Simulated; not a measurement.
# In$_{2}$Pt: levels along high-symmetry lines

```yaml
crystal:
  lattice:
    - [0.00000, 3.20565, 3.20565]
    - [3.20565, 0.00000, 3.20565]
    - [3.20565, 3.20565, 0.00000]
  atoms:
    - { symbol: In, position: [0.25000, 0.25000, 0.25000] }
    - { symbol: In, position: [0.75000, 0.75000, 0.75000] }
    - { symbol: Pt, position: [0.00000, 0.00000, 0.00000] }
```

Atom numbers follow the list: In1, In2, Pt3.

The conventional cell has a = 6.411 Å, b = 6.411 Å, c = 6.411 Å, α = 90.00°, β = 90.00°, γ = 90.00°. Around In (atom 1) lie 4 Pt at 2.78 Å. Pt (atom 3) has 8 In at 2.78 Å as nearest neighbours.

Structure from Materials Project entry mp-22682 (possibly hypothetical), not relaxed further.

Spin–orbit coupling is left out, though it moves levels of the heavy atoms by tenths of an eV or more.

These are results of DFT, r2SCAN, all-electron LAPW, scalar-relativistic, not measurements.

Settings: a Γ-centred 11×11×11 k mesh, Fermi–Dirac smearing of 0.03 eV, basis error target 0.5 meV/atom, no spin polarisation.

Points in fractions of the reciprocal vectors of this cell: Γ (0, 0, 0), X (0.5, 0, 0.5), U (0.625, 0.25, 0.625), K (0.375, 0.375, 0.75), L (0.5, 0.5, 0.5), W (0.5, 0.25, 0.75). The path joins them by straight lines in the order Γ–X–U–K–Γ–L–W–X; legs that retrace an earlier one aren't tabulated. Energies are in eV from the Fermi level.

Q: Is there a gap?

A: none: bands cross the Fermi level, a metal.

Q: List the levels between -5 and 5 eV at the symmetry points.

A: 
Γ: -4.32 (×3), -2.97 (×2), 1.35, 4.65 (×3), 4.87 (×3)
X: -3.14 (×2), -2.98, -2.67, -1.53 (×2), 1.71, 3.76
U: -3.60, -3.26, -3.25, -2.69, -1.97, -0.53, 2.65
K: -3.60, -3.26, -3.25, -2.69, -1.97, -0.53, 2.65
L: -3.90 (×2), -3.11, -2.94 (×2), 1.54 (×2), 3.62, 3.65
W: -4.96, -4.31, -3.13, -2.88, -2.55 (×2), -1.03

Run time: the run behind this (3 atoms in its input) took 74 s of wall time on one thread of Intel Xeon 6975P-C (Granite Rapids), with a peak memory of 0.84 GiB. The command was `dft run input.yaml --threads 1 --pin off --max-ram 4096MiB --backend cpu --events-out ev --progress --plain --runs-dir out`. The host was shared with other jobs. The program was a development build.
